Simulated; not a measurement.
The calculation used DFT PBE, scalar-relativistic, plane waves, PAW. Cutoff 420 eV, Γ-centred meshes of about 0.25 Å⁻¹ or finer for metals and 0.3 Å⁻¹ for insulators (2π included), Gaussian smearing. No spin polarisation.

All energies are static (0 K, no zero-point motion).

Two relaxed structures of Re3B:

1.

```xyz
8
Lattice="6.5128 0.0000 0.0000 -3.2564 5.6403 0.0000 0.0000 0.0000 2.9177" Properties=species:S:1:pos:R:3 pbc="T T T"
Re    3.8295    3.4508    0.7294
Re    4.3302    0.5984    0.7294
Re    1.6096    1.5910    0.7294
Re   -0.5731    2.1894    2.1882
Re   -1.0738    5.0419    2.1882
Re    1.6468    4.0493    2.1882
B     0.0000    3.7602    0.7294
B     3.2564    1.8801    2.1882
```

2.

```xyz
4
Lattice="2.8417 0.0000 0.0000 -1.4209 2.4610 0.0000 0.0000 0.0000 7.3415" Properties=species:S:1:pos:R:3 pbc="T T T"
Re    1.4209    0.8203    0.0000
Re    0.0000    1.6407    5.1516
Re    0.0000    1.6407    2.1899
B     1.4209    0.8203    3.6707
```

Task: Which would you expect to be lower, and how large is the difference?

Result: Cell 2 is lower, by 255 meV/atom. Cell 1 has space group P6_3/m (No. 176), 13.4 Å³/atom and no gap on its mesh; cell 2 has space group P-6m2 (No. 187), 12.8 Å³/atom and no gap. Counting Re atoms around B (those within 1.25 times the shortest such distance or 1.15 times the sum of covalent radii, 1.27 where that leaves under three; a plus sign parts nearer from farther groups), cell 1 has B 6+3 and cell 2 has B 6. The denser one is the lower, and pressure would at first widen the difference. In cell 1, around Re lie 2 B at 2.22 Å, 4 Re at 2.69 Å, 1 B at 2.70 Å and 6 Re at 2.86–2.92 Å; around B lie 6 Re at 2.22 Å, 3 Re at 2.70 Å and 2 B at 2.92 Å. In cell 2, Re on a site of symmetry -6m2 is surrounded by 12 Re at 2.74–2.84 Å; Re on a site of symmetry 3m is surrounded by 3 B at 2.21 Å and 10 Re at 2.74–2.96 Å; B has 6 Re at 2.21 Å. Both come from trial cells of a structure search. A cell as deposited in COD, relaxed alike to Cmcm, lies 60 meV/atom below the lower of the two.

Spin–orbit coupling, which can matter for Re, is left out. Trial moments fell under 0.15 μB along the way in P6_3/m and P-6m2; another start might hold them. With atoms moved at random, cell 2 came back. Cell 1 had no clear such test and can be a saddle point.

Wall times, where recorded: PBE single point (2 runs, 4 to 8 atoms), 4.9 to 9.1 s each on one thread; PBE cell relaxation (3 runs, 4 to 8 atoms), 26 to 87 s each on one thread; PBE phonon run, 2.6 min on 3 threads. They ran on Intel Xeon 6975P-C (Granite Rapids). Launch command of the longest: `dft run input.yaml --threads 3 --pin off --max-ram 7680MiB --backend cpu --events-out ev --progress --plain --runs-dir out`. This isn't a like-for-like benchmark. The hosts were shared, so the times are rough. The program was a development build.
